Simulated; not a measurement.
TaO2: a vibration from a frozen displacement

All numbers below come from an electronic-structure code, DFT PBEsol, scalar-relativistic, plane waves, PAW. Settings: plane waves to 420 eV, k-mesh 10×10×16 (Γ-centred), Gaussian smearing 0.15 eV. Spin–orbit coupling is left out, which matters for the heavy elements here. No spin polarisation. Energies are free energies at this smearing, counted from the undisturbed cell; pressure is positive in compression.

The undisturbed cell (relaxed at this level; it needn't be the usual structure):

```
Ta O
1.0
     4.95094    0.00000    0.00000
     0.00000    4.95094    0.00000
     0.00000    0.00000    2.85082
Ta O
2 4
Direct
  0.00000 0.00000 0.50000
  0.50000 0.50000 0.00000
  0.71344 0.28656 0.50000
  0.28656 0.71344 0.50000
  0.21344 0.21344 0.00000
  0.78656 0.78656 0.00000
```

Every O atom is moved by x along the Cartesian unit vector (1.000, 0.000, 0.000); the cell and all other atoms stay fixed. The cell's volume is 69.88 Å³; the moved atoms weigh 63.996 u together and the others 361.896 u. Some rows repeat others by symmetry and weren't run.

| x (Å) | ΔE (meV/cell) | total force on the moved atoms along the move (eV/Å) | pressure (GPa) |
| --- | --- | --- | --- |
| -0.5000 | 4357.50 | 19.4008 | 37.4254 |
| -0.4375 | 3231.93 | 16.5738 | 29.0836 |
| -0.3750 | 2289.31 | 13.5680 | 21.6513 |
| -0.3125 | 1536.76 | 10.5396 | 15.2188 |
| -0.2500 | 965.28 | 7.8194 | 9.8924 |
| -0.1250 | 243.99 | 3.8862 | 2.5329 |
| 0.0000 | 0.00 | 0.0000 | -0.0155 |
| 0.1250 | 243.99 | -3.8862 | 2.5329 |
| 0.2500 | 965.28 | -7.8194 | 9.8924 |
| 0.3125 | 1536.76 | -10.5396 | 15.2188 |
| 0.3750 | 2289.31 | -13.5680 | 21.6513 |
| 0.4375 | 3231.93 | -16.5738 | 29.0836 |
| 0.5000 | 4357.50 | -19.4008 | 37.4254 |

What frequency belongs to this motion?

The force constant is k = −dF/dx = 31.090 eV/Å², from the parabola through x = -0.1250, 0 and 0.1250. In every cell the moved atoms swing against the rest, so the mass is μ = m₁m₂/(m₁ + m₂) = 54.380 u, and ν̃ = 521.5 cm⁻¹ × √(|k|/μ) = 394 cm⁻¹. The pattern needn't be a normal mode: ν̃² is then a weighted mean of the squared nonzero frequencies at the zone centre of this cell, so it lies between the lowest and the highest of them.

How far does the harmonic law reach?

At x = -0.500 Å, kx²/2 = 3886.20 meV against the computed 4357.50 meV (+12.1 %): the well stiffens in this direction at large amplitude.

The pressure changes with x². What does that say about the frequency under compression?

With E = k(V)x²/2, k ∝ V^(−2γ) and x scaling with the cell as V^(1/3), P − P0 = −∂E/∂V = (2γ − 2/3) ΔE/V. At x = 0.2500 Å, V(P − P0) = 69.88 × 9.90786 / 160.2 eV = 4321.31 meV and ΔE = 965.28 meV, so γ = 1/3 + V(P − P0)/(2ΔE) = 2.57. This is the Grüneisen parameter of the motion under uniform scaling of the cell: shrinking the cell evenly by 1 % in volume raises the frequency by about 2.57 %.

No gap shows at this level, though a semilocal functional can close a small gap that the real compound has; without a gap these slopes depend on the k mesh and the smearing.

The oxygen sublattice sits in a stiff single well against tantalum. The energy stays close to harmonic up to 0.2500 Å and climbs faster only beyond that. The likely reason is that the shift shortens some Ta–O contacts while stretching others, and the closed-shell repulsion on the short side rises more steeply than the bonding on the long side weakens. The same repulsion would explain the positive pressure and the strong hardening under compression. At the largest shifts the pressure grows more slowly than x² while the energy grows faster, so the Grüneisen value of 2.57 describes small amplitudes only.

The motion is polar, yet it shows no tendency towards spontaneous off-centring. This fits a d¹ metal: the occupied Ta d states weaken the d–p mixing that drives such distortions in d⁰ oxides, and the carriers screen the long-range dipole forces. Pairing of Ta atoms along the short axis, the distortion typical of d¹ rutiles, needs a longer cell and remains untested.

Timing: 7 of the runs behind this (PBEsol single point; inputs of 6 atoms) needed 2.8 to 40 s of wall time each (median 29 s), on 1 to 2 threads of AMD EPYC 9R45 (Zen 5) or Intel Xeon 6975P-C (Granite Rapids). Launch command of the longest: `dft run input.yaml --threads 1 --pin off --max-ram 2560MiB --backend cpu --events-out ev --progress --plain --runs-dir out`. The hosts were shared, so the times are rough. The program was a development build.
